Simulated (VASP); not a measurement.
# Li3Hg (Fm-3m) in VASP: further runs

One crystal, Li3Hg, is run at these levels: LDA; tasks: single point.

Program: VASP 6.6.1. These are calculated values, not measurements. Logs are shortened: lines on timing, memory, paths and dates and some standing lists are left out, and cuts for length are marked.

### 1 The crystal as given

It takes space group Fm-3m (No. 225, cubic). The conventional cell has a = 6.583 Å, b = 6.583 Å, c = 6.583 Å, α = 90.00°, β = 90.00°, γ = 90.00°. Li (site symmetry -43m) is surrounded by 4 Li at 2.85 Å and 4 Hg at 2.85 Å. Li (site symmetry m-3m) is surrounded by 8 Li at 2.85 Å. Hg (site symmetry m-3m) has 8 Li at 2.85 Å as nearest neighbours.

### 2 Single point, LDA

INCAR reads:

```
SYSTEM = Li3Hg
PREC = Accurate ; ENCUT = 520
EDIFF = 1E-6 ; ISMEAR = 0
SIGMA = 0.15 ; LREAL = .False.
LASPH = .True. ; NELM = 100
ALGO = Normal ; ISIF = 2
LWAVE = .False. ; LCHARG = .False.
NBANDS = 18
```

KPOINTS reads:

```
regular mesh
0
Gamma
  6 6 6
  0 0 0
```

POSCAR reads:

```
Li3Hg
1.0
    0.0000000000      3.2913987512      3.2913987512
    3.2913987512      0.0000000000      3.2913987512
    3.2913987512      3.2913987512      0.0000000000
Li Hg
3 1
Direct
    0.2500000000      0.2500000000      0.2500000000
    0.7500000000      0.7500000000      0.7500000000
    0.5000000000      0.5000000000      0.5000000000
    0.0000000000      0.0000000000      0.0000000000
```

Potentials or basis: VASP PAW LDA potentials, release 64 (Li_sv, Hg).

Started as:

```sh
$ cat potpaw_LDA.64/Li_sv/POTCAR potpaw_LDA.64/Hg/POTCAR > POTCAR
$ mpirun -np 1 vasp_std > vasp.out
```

OUTCAR:

```text
SYSTEM = Li3Hg
   PREC = Accurate
   ENCUT = 520
   EDIFF = 1E-6
   ISMEAR = 0
   LREAL = .False.
   LASPH = .True.
   NELM = 100
   ISIF = 2

 ion  position               nearest neighbor table
   1  0.250  0.250  0.250-   4 2.85   4 2.85   4 2.85   4 2.85
   2  0.750  0.750  0.750-   4 2.85   4 2.85   4 2.85   4 2.85
   3  0.500  0.500  0.500-
   4  0.000  0.000  0.000-   2 2.85   2 2.85   2 2.85   1 2.85   2 2.85   1 2.85   1 2.85   1 2.85

  LATTYP: Found a face centered cubic cell.
 ALAT       =     6.5827975024

  Lattice vectors:

 A1 = (   0.0000000000,   3.2913987512,   3.2913987512)
 A2 = (   3.2913987512,   0.0000000000,   3.2913987512)
 A3 = (   3.2913987512,   3.2913987512,   0.0000000000)

Analysis of symmetry for initial positions (statically):
=====================================================================
 Subroutine PRICEL returns:
 Original cell was already a primitive cell.

 Routine SETGRP: Setting up the symmetry group for a
 face centered cubic supercell.

 Subroutine GETGRP returns: Found 48 space group operations
 (whereof 48 operations were pure point group operations)
 out of a pool of 48 trial point group operations.

The static configuration has the point symmetry O_h .

Analysis of symmetry for dynamics (positions and initial velocities):
=====================================================================
 Subroutine PRICEL returns:
 Original cell was already a primitive cell.

 Routine SETGRP: Setting up the symmetry group for a
 face centered cubic supercell.

 Subroutine GETGRP returns: Found 48 space group operations
 (whereof 48 operations were pure point group operations)
 out of a pool of 48 trial point group operations.

The dynamic configuration has the point symmetry O_h .

 Subroutine INISYM returns: Found 48 space group operations
 (whereof 48 operations are pure point group operations),
 and found     1 'primitive' translations

----------------------------------------------------------------------------------------

                                     Primitive cell

  volume of cell :      71.3135

  direct lattice vectors                    reciprocal lattice vectors
     0.000000000  3.291398751  3.291398751    -0.151911099  0.151911099  0.151911099
     3.291398751  0.000000000  3.291398751     0.151911099 -0.151911099  0.151911099
     3.291398751  3.291398751  0.000000000     0.151911099  0.151911099 -0.151911099

  length of vectors
     4.654740753  4.654740753  4.654740753     0.263117741  0.263117741  0.263117741

  position of ions in fractional coordinates (direct lattice)
     0.250000000  0.250000000  0.250000000
     0.750000000  0.750000000  0.750000000
     0.500000000  0.500000000  0.500000000
     0.000000000  0.000000000  0.000000000

  ion indices of the primitive-cell ions
   primitive index   ion index
                 1           1
                 2           2
                 3           3
                 4           4

----------------------------------------------------------------------------------------

 KPOINTS: regular mesh

Automatic generation of k-mesh.
 Grid dimensions read from file:
 generate k-points for:    6    6    6

 Generating k-lattice:

  Cartesian coordinates                     Fractional coordinates (reciprocal lattice)
    -0.025318516  0.025318516  0.025318516     0.166666667  0.000000000  0.000000000
     0.025318516 -0.025318516  0.025318516     0.000000000  0.166666667  0.000000000
     0.025318516  0.025318516 -0.025318516     0.000000000  0.000000000  0.166666667

  Length of vectors
     0.043852957  0.043852957  0.043852957

  Shift w.r.t. Gamma in fractional coordinates (k-lattice)
     0.000000000  0.000000000  0.000000000

 Subroutine IBZKPT returns following result:
 ===========================================

 Found     16 irreducible k-points:

 Following reciprocal coordinates:
            Coordinates               Weight
  0.000000  0.000000  0.000000      1.000000
  0.166667  0.000000  0.000000      8.000000
  0.333333  0.000000  0.000000      8.000000
  0.500000  0.000000  0.000000      4.000000
  0.166667  0.166667  0.000000      6.000000
  0.333333  0.166667  0.000000     24.000000
[... 8 lines left out ...]
 -0.333333  0.333333  0.166667     24.000000
 -0.333333  0.500000  0.166667     12.000000
   k-points           NKPTS =     16   k-points in BZ     NKDIM =     16   number of bands    NBANDS=     18
   number of dos      NEDOS =    301   number of ions     NIONS =      4
   total plane-waves  NPLWV =  46656
   dimension x,y,z NGX =    36 NGY =   36 NGZ =   36
   dimension x,y,z NGXF=    72 NGYF=   72 NGZF=   72
   ions per type =               3   1
   NGX,Y,Z   is equivalent  to a cutoff of  12.86, 12.86, 12.86 a.u.
   NGXF,Y,Z  is equivalent  to a cutoff of  25.72, 25.72, 25.72 a.u.
 SYSTEM =  Li3Hg
   PREC   = accura    normal or accurate (medium, high low for compatibility)
   ISTART =      0    job   : 0-new  1-cont  2-samecut
   ICHARG =      2    charge: 1-file 2-atom 10-const
   ISPIN  =      1    spin polarized calculation?
   LNONCOLLINEAR =      F non collinear calculations
   LSORBIT =      F    spin-orbit coupling
   LASPH  =      T    aspherical Exc in radial PAW
   ENCUT  =  520.0 eV  38.22 Ry    6.18 a.u.   8.65  8.65  8.65*2*pi/ulx,y,z
   NELM   =    100;   NELMIN=  2; NELMDL= -5     # of ELM steps
   EDIFF  = 0.1E-05   stopping-criterion for ELM
   LREAL  =      F    real-space projection
   EDIFFG = 0.1E-04   stopping-criterion for IOM
   NSW    =      0    number of steps for IOM
   IBRION =     -1    ionic relax: 0-MD 1-quasi-New 2-CG
   NFREE  =      0    steps in history (QN), initial steepest desc. (CG)
   ISIF   =      2    stress and relaxation
   ISYM   =      2    0-nonsym 1-usesym 2-fastsym
   POTIM  = 0.5000    time-step for ionic-motion
   TEBEG  =    0.0;   TEEND  =   0.0 temperature during run
   PSTRESS=    0.0 pullay stress
   NELECT =      21.0000    total number of electrons
   NUPDOWN=      -1.0000    fix difference up-down
   EMIN   =  10.00;   EMAX   =-10.00  energy-range for DOS
   EFERMI =   0.00;   METHOD = LEGACY
   ISMEAR =     0;   SIGMA  =   0.15  broadening in eV -4-tet -1-fermi 0-gaus
   EFERMI_NEDOS =   21; number of points for ismear=-14 and -15
   IALGO  =     38    algorithm
   IMIX   =      4    mixing-type and parameters
     AMIX     =   0.40;   BMIX     =  1.00
     AMIX_MAG =   1.60;   BMIX_MAG =  1.00
  volume/ion in A,a.u.               =      17.83       120.31
  Fermi-wavevector in a.u.,A,eV,Ry     =   1.089158  2.058210 16.140108  1.186264
  Thomas-Fermi vector in A             =   2.225355
   LORBIT       =      0    0 simple, 1 ext, 2 COOP (PROOUT), +10 PAW based schemes
   GGA     = CA    functional components
   LHFCALC =     F    Hartree Fock is set to
   AEXX    =    0.0000 exact exchange contribution
   IVDW    =     0    specifies the selected vdW correction
   LEPSILON=     F    determine dielectric tensor
   LRPA    =     F    only Hartree local field effects (RPA)
 non-spin polarized calculation
 Gauss-broadening in eV      SIGMA  =   0.15
  energy-cutoff  :      520.00
  volume of cell :       71.31
 maximum number of plane-waves:      1948
 NGX is ok and might be reduce to    36
   NGX = 17   NGY = 17   NGZ = 17

 number of electron      21.0000007 magnetization

 Free energy of the ion-electron system (eV)
  ---------------------------------------------------
  ext. energy  EPLUGINS =         0.00000000
  ---------------------------------------------------
  free energy    TOTEN  =        -8.44264172 eV

  energy without entropy =       -8.42223193  energy(sigma->0) =       -8.43243682

 E-fermi :   1.7777     XC(G=0):  -8.8883

 val. band max:        1.7445907179   @ k =  -0.1667   0.1667   0.0000
 cond. band min:       1.8062322052   @ k =   0.5000   0.3333   0.0000
 fundamental gap:      0.0616414873
 Fermi energy:         1.7777127753

 k-point     1 :       0.0000    0.0000    0.0000
  band No.  band energies     occupation
      1     -43.8292      2.00000
      2     -43.4187      2.00000
      3     -43.4103      2.00000
      4      -5.4163      2.00000
      5      -5.4163      2.00000
      6      -5.4163      2.00000
[... 10 lines left out ...]
     17       7.4269      0.00000
     18       7.4269      0.00000

 k-point     2 :       0.1667    0.0000    0.0000
  band No.  band energies     occupation
      1     -43.8290      2.00000
      2     -43.4182      2.00000
      3     -43.4110      2.00000
      4      -5.4065      2.00000
      5      -5.3965      2.00000
      6      -5.3965      2.00000
[... 10 lines left out ...]
     17       7.2531      0.00000
     18       7.5756      0.00000

 k-point     3 :       0.3333    0.0000    0.0000
  band No.  band energies     occupation
      1     -43.8286      2.00000
      2     -43.4169      2.00000
      3     -43.4126      2.00000
      4      -5.3970      2.00000
      5      -5.3800      2.00000
      6      -5.3800      2.00000
[... 10 lines left out ...]
     17       9.1362      0.00000
     18       9.1362      0.00000

 k-point     4 :       0.5000    0.0000    0.0000
  band No.  band energies     occupation
      1     -43.8284      2.00000
      2     -43.4150      2.00000
      3     -43.4146      2.00000
      4      -5.3951      2.00000
      5      -5.3839      2.00000
      6      -5.3839      2.00000
[... 207 lines left out ...]
      4      -5.3793      2.00000
      5      -5.3588      2.00000
      6      -5.3182      2.00000
[... 10 lines left out ...]
     17       9.6158      0.00000
     18      11.0666      0.00000

 k-point    15 :      -0.3333    0.3333    0.1667
  band No.  band energies     occupation
      1     -43.8281      2.00000
      2     -43.4149      2.00000
      3     -43.4148      2.00000
      4      -5.3708      2.00000
      5      -5.3523      2.00000
      6      -5.2940      2.00000
[... 10 lines left out ...]
     17      10.2228      0.00000
     18      10.5420      0.00000

 k-point    16 :      -0.3333    0.5000    0.1667
  band No.  band energies     occupation
      1     -43.8281      2.00000
      2     -43.4157      2.00000
      3     -43.4142      2.00000
      4      -5.3789      2.00000
      5      -5.3710      2.00000
      6      -5.2883      2.00000
[... 10 lines left out ...]
     17      11.4355      0.00000
     18      11.5576      0.00000

------------------------ aborting loop because EDIFF is reached ----------------------------------------

  FORCE on cell =-STRESS in cart. coord.  units (eV):
  Direction    XX          YY          ZZ          XY          YZ          ZX
  --------------------------------------------------------------------------------------
  -------------------------------------------------------------------------------------
  Total       -1.3805066     -1.3805066     -1.3805066      0.0000000     -0.0000000      0.0000000
  in kB      -31.0154130    -31.0154130    -31.0154130      0.0000000     -0.0000000      0.0000000
  external PRESSURE =     -31.0154130 kB  Pullay stress =       0.0000000 kB

 VOLUME and BASIS-vectors are now :
 -----------------------------------------------------------------------------
  energy-cutoff  :      520.00
  volume of cell :       71.31
      direct lattice vectors                 reciprocal lattice vectors
     0.000000000  3.291398751  3.291398751    -0.151911099  0.151911099  0.151911099
     3.291398751  0.000000000  3.291398751     0.151911099 -0.151911099  0.151911099
     3.291398751  3.291398751  0.000000000     0.151911099  0.151911099 -0.151911099

 POSITION                                       TOTAL-FORCE (eV/Angst)
 -----------------------------------------------------------------------------------
      1.64570      1.64570      1.64570         0.000000      0.000000      0.000000
      4.93710      4.93710      4.93710        -0.000000     -0.000000     -0.000000
      3.29140      3.29140      3.29140         0.000000     -0.000000      0.000000
      0.00000      0.00000      0.00000         0.000000     -0.000000      0.000000
 -----------------------------------------------------------------------------------
    total drift:                               -0.000000      0.000000      0.000000

  FREE ENERGIE OF THE ION-ELECTRON SYSTEM (eV)
  ---------------------------------------------------
  free  energy   TOTEN  =        -8.4426417176 eV

  energy  without entropy=       -8.4222319260  energy(sigma->0) =       -8.43243682
```

It took 11 s on 1 thread of Intel Xeon Platinum 8488C (Sapphire Rapids), shared host; peak memory 0.17 GiB.

What came out:

| Item | Value |
| --- | --- |
| Free energy | -8.4426 eV |
| Band gap on the k mesh | none (metal or under the smearing width) |

Caveat: the cutoff is under 1.25 times the usual one of these potentials, so pressure, stress and relaxed cells hold a basis-set (Pulay) error. The run has no spin-orbit coupling, so splittings on Hg are missing.

[end of part 1 of 2]
